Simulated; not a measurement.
# NbRu (P4/mmm): equation of state

How stiff is NbRu in PBE, and what volume does it want? The cell is scaled to several volumes.

All numbers are computed with an electronic-structure code; they aren't measurements. Logs are shortened: lines on timing, memory, paths and dates and some standing lists are left out, and cuts for length are marked.

## Step 1: The structure

The structure is tetragonal, space group P4/mmm (No. 123). The conventional cell has a = 3.000 Å, b = 3.000 Å, c = 3.380 Å, α = 90.00°, β = 90.00°, γ = 90.00°. Around Ru (site symmetry 4/mmm) lie 8 Nb at 2.71 Å and 4 Ru at 3.00 Å. Around Nb (site symmetry 4/mmm) lie 8 Ru at 2.71 Å and 4 Nb at 3.00 Å.

## Step 2: Equation of state, PBE

Potentials or basis: all-electron LAPW, scalar-relativistic.

This step only gathers the single runs of the series.

What came out:

* Equilibrium volume: 15.99 Å³/atom
* Bulk modulus at fixed shape and positions: 234 GPa
* Pressure derivative of the bulk modulus: 4.2

Energy against volume, from the lowest point:
| volume (Å³/atom) | energy (meV/atom) |
| --- | --- |
| 14.297 | 157.17 |
| 14.602 | 101.64 |
| 14.906 | 59.43 |
| 15.210 | 29.25 |
| 15.514 | 9.96 |
| 15.818 | 0.52 |
| 16.123 | 0.00 |

Caveat: the cell was scaled at fixed shape and fractional positions, which overstates the stiffness of a crystal with free parameters, most of all of layers and chains.

Timing: the PBE equation of state behind this (2 atoms in its input) took 3.4 min of wall time on one thread of Intel Xeon Platinum 8259CL (Skylake/Cascade Lake). The host was shared with other jobs. The program was a development build.
